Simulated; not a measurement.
Wires are cut from relaxed bulk ZrO2 (Fm-3m, not its usual structure, 11.16 Å³/atom, gap on the mesh 3.32 eV); atoms and period are relaxed, and energies count from that bulk.

Level of theory: DFT PBE, scalar-relativistic, plane waves, PAW.

Cutoff 420 eV, Gaussian smearing of 0.05 eV, energies at zero smearing, symmetry of each start kept, no spin polarisation.

| start | atoms | k mesh | excess energy (eV per host atom) | line energy (eV/Å) | period (Å) | gap on the mesh (eV) |
| --- | --- | --- | --- | --- | --- | --- |
| [001] wire, 12 host atoms a period | 12 | 1×1×7 | 0.938 | 2.059 | 5.467 | 1.23 |
| [001] wire, 18 host atoms a period | 18 | 1×1×7 | 0.867 | 2.831 | 5.513 | 0.63 |

The gap is read on a mesh, which can miss the band edges, so it can be too wide.

Each run keeps its start's symmetry and one magnetic start, so lower states can exist.

Cost: 2 runs of about 11 core-minutes in all, on Intel Xeon Platinum 8375C (Ice Lake) (shared hosts).